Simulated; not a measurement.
# TiOs (Pm-3m): further runs

The runs below take TiOs through density of states, with PBE+U.

Program: an electronic-structure code. These are calculated values, not measurements. Logs are shortened: lines on timing, memory, paths and dates and some standing lists are left out, and cuts for length are marked.

**1. The crystal as given**

Symmetry: Pm-3m, No. 221, cubic system. The conventional cell has a = 3.080 Å, b = 3.080 Å, c = 3.080 Å, α = 90.00°, β = 90.00°, γ = 90.00°. Around Os (site symmetry m-3m) lie 8 Ti at 2.67 Å. Ti (site symmetry m-3m) is surrounded by 8 Os at 2.67 Å.

**2. Density of states, PBE+U**

The input, input.yaml:

```yaml
crystal:
  lattice:
    - [3.08, 0.0, 0.0]
    - [0.0, 3.08, 0.0]
    - [0.0, 0.0, 3.08]
  atoms:
    - { symbol: Os, position: [0.0, 0.0, 0.0] }
    - { symbol: Ti, position: [0.5, 0.5, 0.5] }
hamiltonian:
  xc: pbe
  pseudopotentials: { kind: paw }
  hubbard:
    sites:
      - { species: Os, l: d, u_eff: 6.0 }
      - { species: Ti, l: d, u_eff: 6.0 }
kpoints:
  mp_grid: { grid: [9, 9, 9] }
scf:
  occupations: { method: fermi_dirac, width: 0.05 }
  n_extra_bands: 6
output:
  forces: true
  stress: true
  eigenvalues: true
  dos: { projected: false, de: 0.05, nscf_kmesh: { grid: [14, 14, 14] } }
```

Potentials or basis: built-in PAW.

Started as:

```console
$ dft run input.yaml --threads 2 --pin off --max-ram 5632MiB --backend cpu --events-out ev --progress --plain --runs-dir out
```

The program printed:

```text
Warning: RAYON_NUM_THREADS=2 ignored (pool sized by the plan → 2); use --threads N
Os: projections on atomic orbitals take those of the free atom [Kr 4d10 4f14] 5s2 5p6 5d6 6s2, of charge +0.00 (hamiltonian.pseudopotentials.projection_atoms); the dataset's partial waves leave at most 7.8e-5 of an orbital's norm unspanned inside its sphere
Ti: projections on atomic orbitals take those of the free atom [Ne] 3s2 3p6 3d2 4s2, of charge +0.00 (hamiltonian.pseudopotentials.projection_atoms); the dataset's partial waves leave at most 4.1e-7 of an orbital's norm unspanned inside its sphere
scf.n_extra_bands = 6 over 14 filled bands (N_el = 28.0): the run solves 20 bands
Engine: dft, x86_64-unknown-linux-gnu
Pseudopotentials: kind: paw
Pseudopotential: Os, paw, valence charge 16, recommended cutoff 420 eV (normal), Os.paw
Pseudopotential: Ti, paw, valence charge 12, recommended cutoff 420 eV (normal), Ti.paw
Functional definition: PBE
  parameter kappa = 0.804
  parameter beta = 0.06672455060314922
  exchange = pbe_x(kappa = kappa, mu = beta*pi^2/3)
  correlation = pbe_c(beta = beta)
Crystal: 2 atoms, lattice volume = 29.218 Å³
Basis set: ecut = 420 eV, 587 PW (Γ), exchange–correlation on 48×48×48 points (8 copies of the dense FFT grid, shifted against one another)
Bands: 20, of which v1, the nominal top of the filled ones, is band 14 counted from 1 (13 counted from 0)
Symmetry: 48 space group operations
Space group: Pm-3m (ITA 221), of the structure as read, at distance tolerance 3.1e-5 Å
k-points: 35 of 729
Non-local potential: Os, projectors of the file, l = 0: 3, l = 1: 2, l = 2: 2, l = 3: 1
Non-local potential: Ti, projectors of the file, l = 0: 3, l = 1: 2, l = 2: 3, l = 3: 1
PAW form: soft (Blöchl's): semilocal exchange-correlation on the pseudo side does not see the compensation charge
PAW one-centre angular grid: Os, 590 points (default); XC on 64 Gauss nodes
PAW one-centre angular grid: Ti, 590 points (default); XC on 64 Gauss nodes
Initial density: superposition of atomic densities (chi_scale 0.1, normalization cell, long waves kept (reshape's long-wave potential 0.00 eV rms))
Initial wavefunctions: pseudopotential atomic-orbital guess
Functional: x = pbe(κ = 0.804, μ = 0.2195149727645171), c = pbe(β = 0.06672455060314922)
SCF iter   1: F=—  HF=-13873.553512 eV  |F-HF|=—  |Δ(HF+E_count)|=         —  Δρ=8.12e-2  dr2=1.90e0  ethr=3.10e-3  ⟨swp⟩=4.4  Hψ=2737  notcnv=0
preconditioner: auto → none  [insulator: Δε(μ)=0.298 eV  Ē_g=6.676 eV  σ=0.050 eV  W_gap=0.87  n_scr=6 (ndim 8)  ℏωp=23.8 eV  f_vac=0.000  D(μ)=0.06/eV (n_scr^D=0)  ε∞_Penn≈13.7]
SCF iter   2: F=—  HF=-13874.031542 eV  |F-HF|=—  |Δ(HF+E_count)|=   4.78e-1  Δρ=7.97e-2  dr2=2.57e0  ethr=3.10e-3  ⟨swp⟩=2.4  Hψ=1609  notcnv=0  defer=43
SCF iter   3: F=—  HF=-13874.195060 eV  |F-HF|=—  |Δ(HF+E_count)|=   1.64e-1  Δρ=6.83e-2  dr2=2.43e0  ethr=3.10e-3  ⟨swp⟩=3.0  Hψ=1468  notcnv=0  defer=35
SCF iter   4: F=—  HF=-13874.035551 eV  |F-HF|=—  |Δ(HF+E_count)|=   1.60e-1  Δρ=2.32e-2  dr2=2.24e-1  ethr=3.10e-3  ⟨swp⟩=2.0  Hψ=1104  notcnv=0  defer=26
SCF iter   5: F=—  HF=-13874.099201 eV  |F-HF|=—  |Δ(HF+E_count)|=   6.36e-2  Δρ=6.88e-3  dr2=1.70e-2  ethr=7.99e-4  ⟨swp⟩=2.1  Hψ=940  notcnv=0  defer=25
SCF iter   6: F=—  HF=-13874.104520 eV  |F-HF|=—  |Δ(HF+E_count)|=   5.32e-3  Δρ=3.49e-3  dr2=4.58e-3  ethr=6.07e-5  ⟨swp⟩=2.3  Hψ=1183  notcnv=0  defer=20
SCF iter   7: F=—  HF=-13874.104064 eV  |F-HF|=—  |Δ(HF+E_count)|=   4.56e-4  Δρ=1.50e-3  dr2=7.25e-4  ethr=1.63e-5  ⟨swp⟩=1.1  Hψ=702  notcnv=0  defer=20
SCF iter   8: F=—  HF=-13874.104017 eV  |F-HF|=—  |Δ(HF+E_count)|=   4.70e-5  Δρ=3.80e-4  dr2=5.01e-5  ethr=2.59e-6  ⟨swp⟩=2.3  Hψ=1019  notcnv=0  defer=20
SCF iter   9: F=—  HF=-13874.104018 eV  |F-HF|=—  |Δ(HF+E_count)|=   9.49e-7  Δρ=5.85e-5  dr2=1.37e-6  ethr=1.79e-7  ⟨swp⟩=2.1  Hψ=973  notcnv=0  defer=18
SCF iter  10: F=-13874.104017 eV  HF=-13874.104017 eV  |F-HF|=5.35e-9  |Δ(HF+E_count)|=   8.68e-8  Δρ=4.16e-6  dr2=7.05e-9  ethr=3.57e-10  ⟨swp⟩=5.5  Hψ=2641  notcnv=0
SCF 1 converged in 10 iterations: F = -13874.104017 eV  dr2 = 7.05e-9
NSCF: frozen V_eff on 120 k-points
SCF converged after 10 iterations
Free energy (F): -13874.104017 eV
Harris-Foulkes:  -13874.104017 eV  (|F-HF|=5.35e-9)
Internal energy: -13874.101960 eV  (E = F + TS)
E sigma→0 (E₀):  -13874.102989 eV
Entropy (-TS):   -0.002057 eV (-1.029 meV/atom)
Fermi energy:    20.697617 eV
--- Per-component energies (eV) ---
  E_band       = -231.316071
  E_kinetic    = 839.921736
  E_local      = -1580.304646  (includes V_loc(G=0)·N_el)
  E_nonlocal   = 1.452043
  E_hartree    = 651.409582
  E_xc         = -367.007480
  E_vxc        = -409.687466  (∫ρ·V_xc dr)
  E_hubbard    = 10.819761  (on-site DFT+U / exact-exchange correction)
  E_vhub       = -8.117256  (the Hubbard potential's part of the band-sum identity)
  E_paw        = -10057.550929  (= ΣΔE_a)
  E_vpaw       = -377.400894  (= ΣTr[D̂ρ^β])
  E_aug_tail   = 0.000034  (compensation charges beyond the density's cutoff)
  E_ewald      = -3372.842061
  E_smearing   = -0.002057  (= −TS)
  E_closure    = 0.000000  (closes the sum)
  Σ components = -13874.104017   (vs F -13874.104017, Δ=0.00e0)
--- Forces (eV/Å), atoms counted from 1 ---
  atom   1  Os    -0.00000000     0.00000000    -0.00000000
  atom   2  Ti     0.00000000     0.00000000     0.00000000
  max |Σ_I F_I| component: 5.92e-30 eV/Å
--- Stress (GPa, compression-positive) ---
       14.391451       0.000000       0.000000
        0.000000      14.391451       0.000000
       -0.000000       0.000000      14.391451
  P = ⅓ Tr σ = 14.3915 GPa (143.915 kbar)
--- Band table (eV; the first three rows and the last of 35) ---
  k-point 0: bands = ["-64.0918", "-38.4156", "-23.5868", "-23.5868", "-23.5868", "-14.4713", "-14.4713", "-14.4713", "11.9034", "15.6139", "15.6139", "18.2195", "18.2195", "18.2195", "22.8330", "22.8330", "23.4156", "23.4156", "23.4156", "29.2455"]
  k-point 1: bands = ["-64.0911", "-38.4136", "-23.6034", "-23.5836", "-23.5836", "-14.4977", "-14.4735", "-14.4735", "12.1710", "15.7299", "15.8139", "18.1324", "18.1324", "18.3079", "22.5914", "22.9243", "22.9458", "22.9458", "23.2703", "28.3285"]
  k-point 2: bands = ["-64.0896", "-38.4066", "-23.6449", "-23.5757", "-23.5757", "-14.5651", "-14.4791", "-14.4791", "12.9160", "16.0577", "16.3436", "17.9205", "17.9205", "18.5556", "21.9552", "22.0639", "22.0639", "22.8809", "23.1540", "26.4545"]
  k-point 34: bands = ["-64.0729", "-38.3638", "-23.6954", "-23.6925", "-23.6925", "-14.6834", "-14.6834", "-14.6765", "15.2014", "15.3379", "15.3379", "18.9029", "19.0132", "19.0132", "22.2543", "22.2543", "23.8481", "23.8481", "27.3911", "29.3383"]
Occupation matrices written to <dir>
```

Wall time 5.3 s (2 threads of AMD EPYC 7R43 (Zen 3), shared host); peak memory 0.36 GiB.

Results:

- Free energy: -13874.1040 eV
- Pressure: 14.4 GPa
- Band gap on the k mesh: none (metal or under the smearing width)
- Density of states at the Fermi level: 0.24 states/eV per cell

Levels at points of the mesh, in eV from the Fermi level:
```tsv
k point	band 10	band 11	band 12	band 13	band 14	band 15	band 16	band 17	band 18	band 19
(0.00, 0.00, 0.00)	-5.08	-5.08	-2.48	-2.48	-2.48	2.14	2.14	2.72	2.72	2.72
```

States per cell in windows of 1 eV (zero at the Fermi level; states under -8 eV left out):
```
from (eV)  total
     -8.0   0.20
     -7.0   0.87
     -6.0   1.66
     -5.0   3.11
     -4.0   2.68
     -3.0   2.00
     -2.0   1.11
     -1.0   0.31
      0.0   2.27
      1.0   3.48
      2.0   3.50
      3.0   0.87
      4.0   0.62
      5.0   0.52
      6.0   0.41
      7.0   0.26
```

Eigenvalues of the final occupation matrices:
| site | spin | trace | eigenvalues |
| --- | --- | --- | --- |
| site 1 | 1 | 3.69 | 0.59 0.59 0.84 0.84 0.84 |
| site 2 | 1 | 1.27 | 0.15 0.15 0.32 0.32 0.32 |

Caveat: U without spin polarisation on a metal has little footing; the U is typed as a test and isn't derived for this compound; the density of states is complete only up to the lowest level of the last band computed.

**3. Density of states, PBE+U**

Changes to input.yaml since step 2:

```diff
@@ -13,4 +13,4 @@
     sites:
-      - { species: Os, l: d, u_eff: 6.0 }
-      - { species: Ti, l: d, u_eff: 6.0 }
+      - { species: Os, l: d, u_eff: 8.0 }
+      - { species: Ti, l: d, u_eff: 8.0 }
 kpoints:
```

Potentials or basis: built-in PAW.

Started as:

```console
$ dft run input.yaml --threads 2 --pin off --max-ram 5632MiB --backend cpu --events-out ev --progress --plain --runs-dir out
```

Run time: 3.8 s. Hardware: 2 threads of AMD EPYC 7R43 (Zen 3), shared host; peak memory 0.36 GiB.

It converged, with:

```
Free energy            : -13870.5838 eV
Pressure               : 19.1 GPa
Band gap on the k mesh : 0.18 eV, indirect (least direct gap 1.12 eV)
```

Levels at points of the mesh, in eV from the valence-band top:
```csv
k point,band 10,band 11,band 12,band 13,band 14,band 15,band 16,band 17,band 18,band 19
"(0.00, 0.00, 0.00)",-4.85,-4.85,-2.85,-2.85,-2.85,2.49,2.49,2.50,2.50,2.50
```

States per cell in windows of 1 eV (zero at the valence-band top; states under -8 eV left out):
```tsv
from (eV)	total
-8.0	0.19
-7.0	1.45
-6.0	1.45
-5.0	3.17
-4.0	2.45
-3.0	1.66
-2.0	1.17
-1.0	0.38
0.0	1.95
1.0	3.35
2.0	3.32
3.0	1.52
4.0	0.65
5.0	0.52
6.0	0.41
7.0	0.26
```

Eigenvalues of the final occupation matrices:
```
  site  spin  trace               eigenvalues
site 1     1   3.75  0.59 0.59 0.86 0.86 0.86
site 2     1   1.19  0.12 0.12 0.32 0.32 0.32
```

Caveat: odd divisions of the mesh miss points on the zone boundary, where band edges often lie, so the gap on the mesh can be too wide; spin-orbit coupling is left out, which moves the levels of the heavy elements; the U is typed as a test and isn't derived for this compound; the density of states is complete only up to the lowest level of the last band computed. A k mesh can miss the band edges.
